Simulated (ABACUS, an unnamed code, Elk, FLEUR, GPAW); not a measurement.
TlI: energy against volume and a worked fit

It takes space group Pm-3m (No. 221, cubic). Conventional cell: a = 4.198 Å, b = 4.198 Å, c = 4.198 Å, α = 90.00°, β = 90.00°, γ = 90.00°. Tl (site symmetry m-3m) has 8 I at 3.64 Å as nearest neighbours. I (site symmetry m-3m) has 8 Tl at 3.64 Å as nearest neighbours.

The cell was scaled at fixed shape and fractions and run with the unnamed code, all-electron LAPW, scalar-relativistic; PBEsol, k mesh 6 × 6 × 6 on the cell of 2 atoms, fermi-dirac occupations of 0.05 eV, no spin polarisation, no spin-orbit coupling. Energies are those that the program minimises, any entropy of the smearing included.

```csv
V (Å³/atom),energy over the lowest row (meV/atom)
34.7716,0.871
35.5115,0.000
36.2513,1.318
36.9911,4.555
37.7309,9.473
38.4707,?
39.2106,23.528
```

Problem. Fit the third-order Birch-Murnaghan form, give V0, B0 and B′, and predict the energy left open.

Solution. With y = (V0/V)^(2/3), E = E0 + (9 V0 B0/16) [(y - 1)³ B′ + (y - 1)² (6 - 4y)]. Least squares through the rows shown give V0 = 35.4203 Å³/atom, E0 = -0.017 meV, B0 = 23.05 GPa (1 eV/Å³ = 160.218 GPa) and B′ = 5.33, with a largest miss of 0.001 meV. At V = 38.4707 the form with these constants gives 15.857 meV; the run gave 15.859 meV an atom. Other set-ups at this level, from all their volumes (Å³/atom, GPa): ABACUS, PseudoDojo NC SR 0.4.1 PBEsol standard, plane waves: V0 35.416, B0 22.99; Elk, all-electron APW+lo, large basis: V0 35.421, B0 22.84; FLEUR, all-electron, FLAPW: V0 35.430, B0 22.95; GPAW, PAW data sets generated for this functional: V0 35.332, B0 23.24.

Wall time of the runs with 2 atoms in the input, where recorded: PBEsol equation of state in the unnamed code, 61 s on one thread. They ran on various AMD EPYC and Intel Xeon processors. The hosts were shared with other jobs. The unnamed code was a development build.
